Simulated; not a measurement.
The cell is K2Se (Fm-3m) from a database of computed structures; cell and atoms were relaxed with r2SCAN. The symmetry is Fm-3m (No. 225, cubic); a = 7.681 Å in the conventional setting, 37.76 Å³ an atom. K has 4 Se at 3.33 Å; Se has 8 K at 3.33 Å.

```
K Se
1.0
     0.00000    3.84048    3.84048
     3.84048    0.00000    3.84048
     3.84048    3.84048    0.00000
K Se
2 1
Direct
  0.25000 0.25000 0.25000
  0.75000 0.75000 0.75000
  0.00000 0.00000 0.00000
```

5 runs of the program on this cell differ in the functional (and in the settings that go with it). Levels are in eV from each run's valence top; v1 is the last filled band, c1 the first empty one.

Run A, mean stress +0.1 GPa (compression positive):

| point | v4 | v3 | v2 | v1 | c1 | c2 |
| --- | --- | --- | --- | --- | --- | --- |
| Γ | -11.14 | -0.11 | -0.11 | -0.11 | 4.02 | 7.61 |
| X | -10.89 | -0.80 | 0.00 | 0.00 | 5.25 | 7.12 |
| U | -10.89 | -0.60 | -0.24 | 0.00 | 5.54 | 7.33 |
| L | -10.94 | -0.71 | -0.02 | -0.02 | 6.57 | 6.70 |

Run B, mean stress +0.4 GPa (compression positive):

| point | v4 | v3 | v2 | v1 | c1 | c2 |
| --- | --- | --- | --- | --- | --- | --- |
| Γ | -10.02 | -0.13 | -0.13 | -0.13 | 2.15 | 5.32 |
| X | -9.82 | -0.76 | 0.00 | 0.00 | 3.37 | 4.95 |
| U | -9.82 | -0.56 | -0.23 | 0.00 | 3.63 | 5.15 |
| L | -9.86 | -0.66 | -0.03 | -0.03 | 4.51 | 4.69 |

Run C, mean stress 0.0 GPa (compression positive):

| point | v4 | v3 | v2 | v1 | c1 | c2 |
| --- | --- | --- | --- | --- | --- | --- |
| Γ | -10.37 | -0.13 | -0.13 | -0.13 | 2.54 | 5.82 |
| X | -10.16 | -0.72 | 0.00 | 0.00 | 3.59 | 5.56 |
| U | -10.16 | -0.54 | -0.22 | 0.00 | 3.85 | 5.73 |
| L | -10.20 | -0.64 | -0.03 | -0.03 | 4.94 | 5.09 |

Run D, mean stress 0.0 GPa (compression positive):

| point | v4 | v3 | v2 | v1 | c1 | c2 |
| --- | --- | --- | --- | --- | --- | --- |
| Γ | -10.70 | -0.13 | -0.13 | -0.13 | 3.07 | 6.49 |
| X | -10.47 | -0.74 | 0.00 | 0.00 | 4.14 | 6.17 |
| U | -10.48 | -0.55 | -0.23 | 0.00 | 4.42 | 6.35 |
| L | -10.52 | -0.66 | -0.03 | -0.03 | 5.54 | 5.66 |

Run E, mean stress -1.5 GPa (compression positive):

| point | v4 | v3 | v2 | v1 | c1 | c2 |
| --- | --- | --- | --- | --- | --- | --- |
| Γ | -10.10 | -0.14 | -0.14 | -0.14 | 1.89 | 5.16 |
| X | -9.88 | -0.80 | 0.00 | 0.00 | 3.19 | 4.74 |
| U | -9.89 | -0.60 | -0.24 | 0.00 | 3.44 | 4.94 |
| L | -9.92 | -0.70 | -0.03 | -0.03 | 4.26 | 4.51 |

Question: Match the runs to LDA, PBE, r2SCAN, r2SCANh, DDH-PBE0.

Answer: A is DDH-PBE0, B is PBE, C is r2SCAN, D is r2SCANh, E is LDA. In order of the gap: LDA 1.89, PBE 2.15, r2SCAN 2.54, r2SCANh 3.07, DDH-PBE0 4.02 eV.

Spin-unpolarised throughout; all numbers are computed.

The runs are scalar-relativistic, without spin-orbit coupling.

The program warns that its thresholds are loose for a hybrid's stress.

The meshes of the hybrids are coarse, so their gaps aren't converged to the digits shown.

Time and hardware: 8 timed runs behind this (inputs of 3 atoms) needed 1.2 to 53 s of wall time each (median 6.1 s), on 2 threads of AMD EPYC 7R13 (Zen 3), plus one NVIDIA H100 GPU for 2 of the runs. For example: LDA single point, 1.2 s on 2 threads; PBE band structure, 2.2 s on 2 threads; r2SCAN single point, 3.4 s on 2 threads; PBE relaxation, 3.6 s on 2 threads; r2SCAN relaxation, 8.6 s on 2 threads; r2SCANh single point, 38 s on one NVIDIA H100 GPU, with 2 threads. Each time covers all that its run computed. The hosts were shared, and the program was a development build.
